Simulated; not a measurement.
An input:

```yaml
crystal:
  lattice:
    - [-1.44195, 1.44195, 1.44195]
    - [1.44195, -1.44195, 1.44195]
    - [1.44195, 1.44195, -1.44195]
  atoms:
    - { symbol: Cr, position: [0.0, 0.0, 0.0], spin: 1.5 }
hamiltonian:
  xc: revpbe
  pseudopotentials:
    kind: paw
    paw:
      Cr: "pseudopotentials/Cr.paw"
basis:
  ecutwfc: 420
  fft_grid_basis: typed
kpoints:
  mp_grid: { grid: [15, 15, 15], shift: [0, 0, 0] }
magnetization:
  spin_polarized: true
scf:
  occupations: { method: fermi_dirac, width: 0.05 }
relax:
  max_steps: 60
  f_tol: 0.01
  cell: {}
```

and its output:

```
Engine: dft, aarch64-unknown-linux-gnu
Pseudopotentials: kind: paw
Pseudopotential: Cr, paw, valence charge 14, recommended cutoff 420 eV (normal) 
Functional definition: revPBE
  parameter kappa = 1.245
  parameter beta = 0.06672455060314922
  exchange = pbe_x(kappa = kappa, mu = beta*pi^2/3)
  correlation = pbe_c(beta = beta)
Crystal: 1 atoms, lattice volume = 11.993 Å³
Basis set: ecut = 420 eV, 225 PW (Γ), exchange–correlation on 36×36×36 points (8 copies of the dense FFT grid, shifted against one another)
Bands: 12, of which v1, the nominal top of the filled ones, is band 7 counted from 1 (6 counted from 0)
Symmetry: 48 space group operations
Space group: Im-3m (ITA 229), of the structure as read, at distance tolerance 2.3e-5 Å
Magnetic group: BNS 229.140 (UNI 1642), of the structure as read, at distance tolerance 2.3e-5 Å
k-points: 120 of 3375
Non-local potential: Cr, projectors of the file, l = 0: 3, l = 1: 2, l = 2: 3, l = 3: 1
PAW form: soft (Blöchl's): semilocal exchange-correlation on the pseudo side does not see the compensation charge
PAW frozen core: Cr, regenerated for the run's functional, and the local potential with it (the file was generated under x = pbe(κ = 0.804, μ = 0.2195149727645171), c = pbe(β = 0.06672455060314922))
PAW one-centre angular grid: Cr, 590 points (default); XC on 64 Gauss nodes
Initial density: superposition of atomic densities (chi_scale 0.1, normalization cell)
Starting moments: Σ|m| = 1.5 μB on 1 of 1 site
Initial wavefunctions: pseudopotential atomic-orbital guess
Functional: x = revpbe(κ = 1.245, μ = 0.2195149727645171), c = pbe(β = 0.06672455060314922)
SCF iter   1: F=—  HF=-3382.472662 eV  |F-HF|=—  |Δ(HF+E_count)|=         —  Δρ=1.74e-1 (↑1.74e-1 ↓7.38e-2)  dr2=5.38e0  dr2_m=4.81e-1  M=0.598 μB ∫|m|=0.602 μB  β_m=0.30  ethr=3.10e-3  ⟨swp⟩=3.9  Hψ=13579  notcnv=0
Mixer restart at iter 1: flushing history
SCF iter   2: F=—  HF=-3380.641529 eV  |F-HF|=—  |Δ(HF+E_count)|=    1.83e0  Δρ=6.09e-2 (↑6.09e-2 ↓3.74e-2)  dr2=2.61e-1  dr2_m=2.01e-1  M=0.606 μB ∫|m|=0.609 μB  β_m=0.35  ethr=3.10e-3  ⟨swp⟩=2.0  Hψ=7566  notcnv=0  defer=118
SCF iter   3: F=—  HF=-3381.126923 eV  |F-HF|=—  |Δ(HF+E_count)|=         —  Δρ=8.41e-2 (↑8.41e-2 ↓7.92e-2)  dr2=4.51e-2  dr2_m=7.09e-1  M=0.053 μB ∫|m|=0.055 μB  β_m=1.00  ethr=1.86e-3  ⟨swp⟩=2.1  Hψ=4731  notcnv=0  defer=111
Mixer restart at iter 3: flushing history
SCF iter   4: F=—  HF=-3380.937480 eV  |F-HF|=—  |Δ(HF+E_count)|=   1.89e-1  Δρ=9.02e-3 (↑7.42e-3 ↓9.02e-3)  dr2=2.57e-2  dr2_m=3.22e-4  M=0.024 μB ∫|m|=0.024 μB  β_m=0.35  ethr=3.57e-4  ⟨swp⟩=2.1  Hψ=4501  notcnv=0  defer=110
...
SCF iter   5: F=—  HF=-3380.937513 eV  |F-HF|=—  |Δ(HF+E_count)|=   3.90e-8  Δρ=1.60e-6 (↑1.60e-6 ↓1.58e-6)  dr2=9.65e-10  dr2_m=2.26e-14  M=-0.000 μB ∫|m|=0.000 μB  β_m=0.88  ethr=1.26e-11  ⟨swp⟩=2.0  Hψ=4616  notcnv=0
SCF iter   6: F=—  HF=-3380.937513 eV  |F-HF|=—  |Δ(HF+E_count)|=   6.10e-9  Δρ=3.80e-7 (↑3.80e-7 ↓3.80e-7)  dr2=5.67e-11  dr2_m=2.39e-18  M=-0.000 μB ∫|m|=0.000 μB  β_m=0.94  ethr=6.89e-12  ⟨swp⟩=2.0  Hψ=4610  notcnv=0
SCF iter   7: F=—  HF=-3380.937513 eV  |F-HF|=—  |Δ(HF+E_count)|=  2.31e-10  Δρ=6.69e-8 (↑6.51e-8 ↓6.69e-8)  dr2=1.70e-12  dr2_m=1.38e-16  M=0.000 μB ∫|m|=0.000 μB  β_m=0.97  ethr=1.00e-12  ⟨swp⟩=2.3  Hψ=4200  notcnv=0
SCF iter   8: F=-3380.937513 eV  HF=-3380.937513 eV  |F-HF|=0.00e0  |Δ(HF+E_count)|=  4.55e-12  Δρ=1.88e-8 (↑1.83e-8 ↓1.88e-8)  dr2=1.36e-13  dr2_m=1.12e-17  M=0.000 μB ∫|m|=0.000 μB  ethr=1.00e-12  ⟨swp⟩=3.0  Hψ=9208  notcnv=0
the starting moments were not kept: the SCF closed with an absolute magnetisation of 4.6e-9 μB, where they sum to 1.5 μB in size (1 site). That is at most 0.1 of that sum. Measured as dr2_m measures the in/out step, that magnetisation stands 1.7e-17 eV from none, at or under the dr2_threshold of 1.0e-11 eV: it is no larger than a step whose dr2_m would equal this threshold.
SCF 4 converged in 8 iterations: F = -3380.937513 eV  dr2 = 1.36e-13
relax step   4: F+E_penalty+E_count = -3380.93751348 eV  Δ(F+E_penalty+E_count) = +1.681e-4 eV  max|allowed force component| = 0.000e0 eV/Å  Δτ_max = 0.0000 Å  P = +0.037 GPa  Ω = 11.724 Å³  stress off target by 3.69e-2 GPa  SCF on the basis re-selected at this cell (its energy is not comparable with the rows above)  (8 SCF iters)
basis re-selected at this cell: Δ(F+E_penalty+E_count) = +1.681e-4 eV, ΔP = +0.009 GPa vs the last step (what re-selecting the basis moved, of the pressure what is left beyond the Pulay correction that the steps carried, after the strain that the cell walked since its last selection, with what the two solves' SCF thresholds leave and, on support functions, any second-order correction that the steps lacked; it is no measure of the basis error at this ecutwfc). This SCF's stress stands 3.69e-2 GPa from its target on what of the cell is left free (relax.cell.stress_tol is 5.00e-2 GPa) and its largest allowed force component is 0.00e0 eV/Å (relax.f_tol is 1.00e-2 eV/Å): within both
SCF converged after 8 iterations
Magnetization: 0.0000 μB (7.0000 up, 7.0000 down)
Absolute magnetization: 0.0000 μB (∫|ρ↑−ρ↓|, with the PAW one-centre terms)
Spin contamination: 0.0000 ħ² per cell (⟨S²⟩ above its minimum at these occupations)
Per-site moments (μB) at R_I (Å): [(3.845221898783746e-9, 1.022470366269203)]
Free energy (F): -3380.937513 eV
Harris-Foulkes:  -3380.937513 eV  (|F-HF|=0.00e0)
Internal energy: -3380.928898 eV  (E = F + TS)
E sigma→0 (E₀):  -3380.933206 eV
Entropy (-TS):   -0.008615 eV (-8.615 meV/atom)
Fermi energy:    19.190475 eV
--- Per-component energies (eV) ---
  E_band       = -148.264451
  E_kinetic    = 342.983712
  E_local      = -1186.694662  (includes V_loc(G=0)·N_el)
  E_nonlocal   = 77.490417
  E_hartree    = 517.608711
  E_xc         = -140.244595
  E_vxc        = -178.754359  (∫ρ·V_xc dr)
  E_paw        = -1197.750491  (= ΣΔE_a)
  E_vpaw       = -238.507303  (= ΣTr[D̂ρ^β])
  E_aug_tail   = 0.000339  (compensation charges beyond the density's cutoff)
  E_ewald      = -1794.285906
  E_core_change = -0.036424  (= ΣΔE_core)
  E_smearing   = -0.008615  (= −TS)
  E_closure    = 0.000000  (closes the sum)
  Σ components = -3380.937513   (vs F -3380.937513, Δ=0.00e0)
--- Forces (eV/Å), atoms counted from 1 ---
  atom   1  Cr    -0.00000000    -0.00000000     0.00000000
  max |Σ_I F_I| component: 3.06e-32 eV/Å
--- Stress (GPa, compression-positive) ---
        0.036906       0.000000      -0.000000
        0.000000       0.036906      -0.000000
       -0.000000       0.000000       0.036906
  P = ⅓ Tr σ = 0.0369 GPa (0.369 kbar)
--- Relaxed structure (3 steps of the walk, 3 accepted, 1 SCFs on fresh bases) ---
  F+E_penalty+E_count = -3380.93751348 eV   max|allowed force component| = 0.000e0 eV/Å   (the final SCF, on the basis selected at the relaxed cell)
  cell:  # Å, volume = 11.7235 Å³
    - [-1.431087372615611, 1.431087372615611, 1.431087372615611]
    - [1.431087372615611, -1.431087372615611, 1.431087372615611]
    - [1.431087372615611, 1.431087372615611, -1.431087372615611]
  atoms:
    - { symbol: Cr, position: [0.0, 0.0, 0.0] }
```

A run of the revPBE relaxation behind this needed 6.1 s of wall time on 4 threads (processor not recorded). The program was a development build.
